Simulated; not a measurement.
**Convergence test, CaIn**

These are results of DFT PBE, scalar-relativistic, plane waves, PAW, not measurements.

```yaml
crystal:
  lattice:
    - [3.84337, 0.00000, 0.00000]
    - [0.00000, 3.84337, 0.00000]
    - [0.00000, 0.00000, 3.84337]
  atoms:
    - { symbol: Ca, position: [0.00000, 0.00000, 0.00000] }
    - { symbol: In, position: [0.50000, 0.50000, 0.50000] }
```

* plane-wave cutoff: 420 eV
* occupation rule: Gaussian smearing, 0.1 eV
* spin treatment: unpolarised

The atoms are held and the k-point mesh is swept. Energies are extrapolated to zero smearing and count from the reference run, 18×18×18. The cell isn't necessarily relaxed at this level. The meshes are Γ-centred. Pressure is positive in compression.

(1) Tried: 1×1×1, 2×2×2, 4×4×4, 6×6×6, 8×8×8, 10×10×10, 12×12×12, 14×14×14, 16×16×16, 18×18×18. From which k-point mesh on does the energy per atom stay within 100, 10 and 1 meV of the reference?

Answers

(1) 6×6×6 for 100 meV, 6×6×6 for 10 meV, none but the reference for 1 meV. The reference itself isn't shown to be converged.

```
    mesh  ΔE (meV/atom) P (GPa) irreducible points
   1×1×1           2911    -6.60                   1
   2×2×2           -466    -0.23                   4
   4×4×4            110     0.88                  10
   6×6×6           6.47     0.59                  20
   8×8×8           8.87     0.54                  35
10×10×10          -0.24     0.67                  56
12×12×12           2.04     0.53                  84
14×14×14          -0.13     0.59                 120
16×16×16           2.37     0.60                 165
18×18×18           0.00     0.60                 220
```

Run times: 10 timed runs behind this (PBE single point; inputs of 2 atoms) took 0.65 to 6 s of wall time each (median 1.7 s), on 2 threads (processor not recorded). The program was a development build.
